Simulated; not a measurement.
How far is PAW off for NbRu?

```
Nb Ru
1.0
     3.23286    0.00000    0.00000
     0.00000    3.23286    0.00000
     0.00000    0.00000    3.08848
Nb Ru
1 1
Direct
  0.00000 0.00000 0.00000
  0.50000 0.50000 0.50000
```

Atoms are numbered in the order listed.

The cell is COD entry 1523398, as deposited and not checked against the literature; nothing was relaxed. The listed cell was then made from it by scaling, straining or moving an atom.

Spin polarisation is left out, and whether a magnetic state lies lower isn't shown here.

Levels of theory: DFT, PBE, PAW with the program's default frozen-core files, scalar-relativistic; DFT, PBE, all-electron LAPW, scalar-relativistic.

For PAW: a Γ-centred 11×11×11 k mesh, Fermi–Dirac smearing of 0.03 eV, cutoff 420 eV, no spin polarisation. LAPW targets a basis error of 0.25 meV/atom. The runs share mesh, smearing and spin set-up. Plane-wave (PAW) pressures include the program's estimate of the Pulay term.

Stress and pressure are positive in compression.

The change that made this cell: z strained by -3 % at fixed volume.

PAW results:

| quantity | PAW |
| --- | --- |
| pressure (GPa) | -2.26 |
| stress xx (GPa) | -1.73 |
| stress zz (GPa) | -3.31 |

**Question.** What does LAPW (all electrons) give for the same quantities?

**Answer.** 
```csv
quantity,LAPW
pressure (GPa),-2.29
stress xx (GPa),-1.76
stress zz (GPa),-3.33
```

Timing: of two timed runs behind this (inputs of 2 atoms), the shorter needed 5.7 s of wall time and the longer 57 s, on one thread of Arm Neoverse V1. Launch command: `dft run input.yaml --threads 1 --pin off --max-ram 2048MiB --backend cpu --events-out ev --progress --plain --runs-dir out`. The hosts were shared, and the program was a development build.
